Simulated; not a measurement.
Relaxing HfS

Computed with DFT PBE, scalar-relativistic, plane waves, PAW. (420 eV cutoff, 15×15×12 k-mesh, Gaussian smearing of 0.10 eV, no spin polarisation)

What was changed: relaxed at 30 GPa.

Spin–orbit coupling is left out, which can shift energies with elements as heavy as these.

Other phases may be more stable at this pressure.

Input:

```yaml
crystal:
  lattice:
    - [3.2177040374, 0.0, 0.0]
    - [-1.6088520187, 2.7866134383, 0.0]
    - [0.0, 0.0, 3.3101973985]
  atoms:
    - { symbol: Hf, position: [0.0, 0.0, 0.0] }
    - { symbol: S, position: [0.6666666667, 0.3333333333, 0.5] }
basis:
  ecutwfc: 420
kpoints:
  mp_grid: { grid: [15, 15, 12] }
hamiltonian:
  xc: pbe
scf:
  occupations: { method: gaussian, width: 0.1 }
output:
  forces: true
  stress: true
  eigenvalues: true
relax:
  adjacent_minimum: "off"
  f_tol: 0.008
  max_steps: 50
  cell: { stress_tol: 0.08, p_target: 30.0 }
```

F is the free energy. Steps run on the plane waves of an earlier cell, but the last one, and at times one on the way, on a freshly chosen basis, so a repeated geometry can differ a little in energy. The relaxation lowers the enthalpy F + PV at the target pressure, so F itself can rise.

Steps:

```
step F − F(1) (eV) largest force component (eV/Å) V (Å³/atom) P (GPa)
   1         0.0000                           0.000       14.840    31.13
   2        -0.0136                           0.000       14.873    30.08
   3        -0.0272                           0.000       14.908    29.64
   4        -0.0163                           0.000       14.879    30.16
   5        -0.0195                           0.000       14.888    30.00
   6        -0.0195                           0.000       14.888    30.00
```

Relaxed structure:

```xyz
2
Lattice="3.2098 0.0000 0.0000 -1.6049 2.7797 0.0000 0.0000 0.0000 3.3371" Properties=species:S:1:pos:R:3 pbc="T T T"
Hf    0.0000    0.0000    0.0000
S     1.6049    0.9266    1.6686
```

It takes space group P-6m2 (No. 187, hexagonal). Conventional cell: a = 3.210 Å, b = 3.210 Å, c = 3.337 Å, α = 90.00°, β = 90.00°, γ = 120.00°. Hf (site symmetry -6m2) is surrounded by 6 S at 2.49 Å. Around S (site symmetry -6m2) lie 6 Hf at 2.49 Å.

The run converged. The run took of the order of 60 core-seconds.